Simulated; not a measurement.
## Tl2O polymorphs, one row open

Level of theory: DFT PBE, scalar-relativistic, plane waves, PAW. All cells share a 420 eV cutoff and Γ-centred k meshes spaced at most about 0.3 Å⁻¹ (about 0.25 or finer for metals, 2π included). No spin polarisation.

Temperature and zero-point effects are left out. Rows are sorted by volume; energies count from the lowest form computed. Coordination counts O atoms around Tl (those within 1.25 times the shortest such distance or 1.15 times the sum of covalent radii; the shortest distance is added where it is long for a bond). The table shows 6 of 9 forms computed.

```tsv
row	form	source	atoms	coordination	V (Å³/atom)	gap on mesh (eV)	ΔE (meV/atom)
1	I4/mmm	invented	3	Tl 4 from 2.8 Å	23.4	0	?
2	P6/mmm	invented	3	Tl 6 from 3.3 Å	24.0	0	897
3	R-3m	COD	6	Tl 3 from 2.6 Å	25.2	0.61	0
4	P-1	invented	6	Tl 2	37.6	0.95	104
5	P4_2/mnm	invented	6	Tl 2	44.5	1.25	135
6	anti-beta-cristobalite type, Fd-3m	invented	6	Tl 2 from 2.6 Å	69.2	0.80	583
```

The cell of row 1:

```cif
data_structure
_symmetry_space_group_name_H-M 'P 1'
_symmetry_Int_Tables_number 1
_cell_length_a 7.0000
_cell_length_b 7.0000
_cell_length_c 7.0000
_cell_angle_alpha 153.074
_cell_angle_beta 153.074
_cell_angle_gamma 38.447
_cell_volume 70.22
loop_
_atom_site_label
_atom_site_type_symbol
_atom_site_fract_x
_atom_site_fract_y
_atom_site_fract_z
_atom_site_occupancy
Tl1 Tl 0.61612 0.61612 0.00000 1
Tl2 Tl 0.38388 0.38388 0.00000 1
O1 O 0.00000 0.00000 0.00000 1
```

Q: Estimate the missing energy, and say where the row ranks.

A: 199 meV/atom, which puts it above row 5 and below row 6. Counting O atoms around Tl, row 1 has Tl 4 from 2.8 Å and the lowest form (row 3) has Tl 3 from 2.6 Å.

The lowest form is a structure that the Crystallography Open Database (COD) lists.

No dispersion correction is applied, so the spacing and binding between layers, chains or molecules are poorly described (R-3m, P-1, P4_2/mnm, I4/mmm), and this can change margins and order among such cells. These runs have no spin–orbit coupling, which can matter for Tl. Kohn–Sham gaps at this level usually fall short of measured ones. The missing spin–orbit coupling can work the other way here. Cells relaxed within their symmetry can be saddle points. Some structure types and database cells were kept out of the candidates from the start, so a known form may be missing.
